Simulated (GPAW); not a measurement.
Write an ASE script for GPAW 26.7.0 that does the following.

- Task: single point
- Functional: PBE
- Potentials or basis: GPAW PAW data sets (gpaw-data 1.2.1)
- Cutoff: 600 eV
- Basis: pw
- k mesh: 6 × 6 × 6
- Occupations: fermi-dirac, width 0.05 eV
- Spin: no spin polarisation
- Maxiter: 150

K2S:

```
K S
1.0
     0.00000    3.70694    3.70694
     3.70694    0.00000    3.70694
     3.70694    3.70694    0.00000
K S
2 1
Direct
  0.25000 0.25000 0.25000
  0.75000 0.75000 0.75000
  0.00000 0.00000 0.00000
```

The cell is a database's computed one.

One way to write it, as run:

run.py

```python
from ase import Atoms
from ase.dft.bandgap import bandgap
from ase.io import write
from ase.units import Bohr, GPa
from gpaw import GPAW, PW
from gpaw.elf import elf_from_dft_calculation

atoms = Atoms(['K', 'K', 'S'],
              cell=[[0.0, 3.7069394613, 3.7069394613],
                    [3.7069394613, 0.0, 3.7069394613],
                    [3.7069394613, 3.7069394613, 0.0]],
              scaled_positions=[[0.25, 0.25, 0.25],
                                [0.75, 0.75, 0.75],
                                [0.0, 0.0, 0.0]],
              pbc=True)

calc = GPAW(mode=PW(600),
            xc='PBE',
            kpts={'size': (6, 6, 6), 'gamma': True},
            occupations={'name': 'fermi-dirac', 'width': 0.05},
            nbands=22,
            convergence={'density': 1e-05, 'energy': 1e-05},
            maxiter=150,
            txt='gpaw.txt')
atoms.calc = calc
energy = atoms.get_potential_energy()
forces = atoms.get_forces()
stress = atoms.get_stress()
calc.write('gs.gpw')
write('result.traj', atoms)
print(f'Energy: {energy:.6f} eV')
print('Forces (eV/A):')
print(forces.round(4))
print('Stress (GPa):', (stress / GPa).round(3))
print('Fermi level:', round(calc.get_fermi_level(), 4), 'eV')
print(f'Gap: {bandgap(calc)[0]:.4f} eV, direct: {bandgap(calc, direct=True)[0]:.4f} eV')

# fields on the real-space grid
write('density.cube', atoms, data=calc.get_pseudo_density() * Bohr**3)
write('potential.cube', atoms, data=calc.get_electrostatic_potential())
write('elf.cube', atoms, data=elf_from_dft_calculation(calc).data)
```

Potentials or basis: GPAW PAW data sets (gpaw-data 1.2.1), pw.

Launch:

```bash
$ OMP_NUM_THREADS=1 python run.py
```

It gave:

```json
{"Pressure": "0.3 GPa", "Band gap on the k mesh": "2.37 eV, indirect (least direct gap 2.56 eV)"}
```

It took 14 s on 1 thread of Intel(R) Xeon(R) 6975P-C (Granite Rapids) (shared host), peak memory 0.19 GiB.
